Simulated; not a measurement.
# An inverse problem

Cell vectors (Å):

```
0.0000 2.2312 2.2312
2.2312 0.0000 2.2312
2.2312 2.2312 0.0000
```

| atom | a | b | c |
| --- | --- | --- | --- |
| Ta | 0.0000 | 0.0000 | 0.0000 |
| X | 0.5000 | 0.5000 | 0.5000 |

All numbers below come from r²SCAN, all-electron LAPW, scalar-relativistic. k mesh 16×16×16, fine mesh 20×20×20, Fermi-Dirac smearing of 0.100 eV, lines of 0.15 eV, Drude damping 0.1 eV.

Independent-particle optical response of a crystal from Kohn-Sham bands on the fine mesh with a Drude term, no local fields or excitons; Cartesian axes as in the cell vectors.

```
Fine mesh              : 20, 20, 20
Line width             : 0.15 eV
Drude damping          : 0.1 eV
Further gaussian width : 0.3 eV
```

```tsv
photon energy (eV)	dielectric imag xx
0.8	28.73
1.6	11.2
2.4	6.99
3.2	6.14
4	8.14
4.8	15.14
5.6	11.54
6.4	9.37
7.2	9.25
8	7.29
8.8	7.11
9.6	6.03
10.4	4.9
11.2	4.19
12	4.74
12.8	4.53
13.6	3.05
14.4	2.17
15.2	1.99
16	1.7
16.8	0.93
17.6	0.9
18.4	1.16
19.2	1.35
20	1.04
```

**Question.** All X atoms are one element. Which one was computed?

**Answer.** C; the crystal is TaC (Fm-3m).

Limits of these numbers: these sums move with the mesh, by several per cent and more for small sheets; spectra summed at the mesh points alone; no spin-orbit coupling on heavy atoms.

Timing: the r2SCAN band structure behind this (2 atoms in its input) needed 1.7 min of wall time on one thread of Intel Xeon 6975P-C (Granite Rapids), with a peak memory of 0.63 GiB. Launch command: `dft run input.yaml --threads 1 --pin off --max-ram 3072MiB --backend cpu --events-out ev --progress --plain --runs-dir out`. The host was shared, so the time is rough. The program was a development build.
